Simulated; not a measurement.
## HfTaCN: band structure with LDA

HfTaCN:

```
Ta Hf N C
1.0
     1.59696    0.92200    5.23866
    -1.59696    0.92200    5.23866
     0.00000   -1.84401    5.23866
Ta Hf N C
1 1 1 1
Direct
  0.25366 0.25366 0.25366
  0.74708 0.74708 0.74708
  0.50174 0.50174 0.50174
  0.99753 0.99753 0.99753
```

The cell comes from a database or a generator and needn't be the stable form of this composition.

* Program: an electronic-structure code
* Task: band structure
* Functional: LDA
* Potentials or basis: all-electron LAPW, scalar-relativistic
* Cutoff: 309 eV (chosen from the basis error)
* Basis error allowed: 0.002 eV/atom
* k mesh: 10 × 10 × 10
* Occupations: fermi-dirac, width 0.05 eV
* Spin: no spin polarisation

```yaml
Pressure: -14.0 GPa
Largest_force: 0.139 eV/Å
Band_gap_along_the_path: none (metal or under the smearing width)
```

Forces in eV/Å, atoms in the order of the input:
```
Ta   0.000  0.000 -0.139
Hf   0.000  0.000  0.077
N    0.000  0.000  0.123
C    0.000  0.000 -0.061
```

Stress tensor (GPa, compression positive):
```
-14.18   0.00   0.00
  0.00 -14.18   0.00
  0.00   0.00 -13.56
```

Levels at the corners of the path, in eV from the Fermi level:
| point | band 46 | band 47 | band 48 | band 49 | band 50 | band 51 | band 52 | band 53 |
| --- | --- | --- | --- | --- | --- | --- | --- | --- |
| Γ | -1.76 | -1.60 | -1.60 | -0.77 | -0.77 | -0.69 | 1.39 | 1.39 |
| L | -4.84 | -4.45 | -3.70 | -1.14 | 0.33 | 2.88 | 3.13 | 4.81 |
| B1 | -4.93 | -4.61 | -4.00 | 0.23 | 0.62 | 2.15 | 3.48 | 4.00 |

It took 110 s on 2 threads of Arm Neoverse V2, with other jobs on the host, peak memory 0.9 GiB.

Caveat: spin-orbit coupling is left out, which moves the levels of the heavy elements.
